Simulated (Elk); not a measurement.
NdN under changes of volume

One of the cells (17.233 Å³/atom); the others are scaled copies at fixed shape and fractional positions:

```
CELL_PARAMETERS angstrom
0.00000 2.58299 2.58299
2.58299 0.00000 2.58299
2.58299 2.58299 0.00000
ATOMIC_POSITIONS crystal
Nd 0.50000 0.50000 0.50000
N 0.00000 0.00000 0.00000
```

| Quantity | Value |
| --- | --- |
| Program | Elk 11.2.3 (patched build) |
| Functional | PBE |
| Potentials or basis | APW+lo converged |
| rgkmax | 10 |
| k mesh | 9 × 9 × 9 |
| Occupations | fermi-dirac, width 0.05 eV |
| Spin | collinear spin, ferromagnetic start |
| Seed fields in the spheres | [3.0, 0.0] a.u. |

```tsv
volume (Å³/atom)	energy over the lowest point (meV/atom)	moment (μB per cell)
15.882	9.66	2.98
16.220	1.52	2.98
16.558	0.00	2.98
17.233	11.08	2.99
17.571	23.23	3.00
17.909	?	?
```

Task: What does the run at 17.909 Å³/atom give?

Result: Energy over the lowest point 244.42 meV/atom; moment 3.00 μB per cell.

The energies don't lie on one smooth curve, so no fit is given. The run at 17.909 Å³/atom lies farthest off, from a change of basis, grid or state.

Energies are extrapolated to zero smearing.

Caveats: no other magnetic states were tried; the magnetic or orbital state may not be the lowest; without U or exact exchange the f levels are misplaced, which can close gaps and shift moments and volumes.

Time and hardware: 6 timed runs behind this (PBE equation of state; inputs of 2 atoms) took 91 s to 1.9 min of wall time each (median 1.7 min), on 4 threads of Intel Xeon Platinum 8259CL (Skylake/Cascade Lake). Launch command: `OMP_NUM_THREADS=4 elk`. The hosts were shared with other jobs, which can slow a run.
